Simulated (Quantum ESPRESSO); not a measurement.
The system is SiTe2.

```
Te Si
1.0
     3.80047    0.00000    0.00000
    -1.90024    3.29130    0.00000
     0.00000    0.00000    7.07909
Te Si
2 1
Direct
  0.66667 0.33333 0.22659
  0.33333 0.66667 0.77341
  0.00000 0.00000 0.00000
```

The cell comes from a database or a generator and needn't be the stable form of this composition.

- Program: Quantum ESPRESSO 7.5
- Task: single point
- Functional: PBEsol
- Potentials or basis: GBRV 1.5 PBEsol
- Cutoff: 612 eV
- Density cutoff: 4898 eV
- k mesh: 8 × 8 × 4
- Occupations: fermi-dirac, width 0.05 eV
- Spin: no spin polarisation

On this cell: pressure -1.4 GPa; largest force 0.109 eV/Å; band gap on the k mesh none (metal or under the smearing width).

The same run follows on a disturbed copy (atoms moved at random, drawn with an rms of 0.05 Å):

```
Te Si
1.0
     3.80047    0.00000    0.00000
    -1.90024    3.29130    0.00000
     0.00000    0.00000    7.07909
Te Si
2 1
Direct
  0.68567 0.34460 0.22954
  0.31737 0.66014 0.77235
  0.00317 0.00467 0.99955
```

Task: What changes?

Result: The energy (extrapolated to zero smearing) moves by +3.5 meV/atom; pressure -1.8 GPa; largest force 0.205 eV/Å; band gap on the k mesh none (metal or under the smearing width).

Forces in eV/Å, atoms in the order of the input:
```
Te  -0.155 -0.078 -0.065
Te   0.168  0.115 -0.024
Si  -0.013 -0.037  0.089
```

Stress tensor (GPa, compression positive):
```
-2.49 -0.40 -0.88
-0.40 -2.02 -0.53
-0.88 -0.53 -0.80
```

Caveats: this functional lacks dispersion, which binds the layers, so the pressure and a relaxed spacing across them are unreliable (some runs).

Cost: of two timed runs behind this (PBEsol single point; inputs of 3 atoms), the shorter needed 18 s of wall time and the longer 42 s, on 2 MPI ranks of Arm Neoverse V2. Launch command of the longer: `OMP_NUM_THREADS=1 mpirun -n 2 pw.x -nk 2 -in pw.in > pw.out`. The hosts were shared with other jobs.
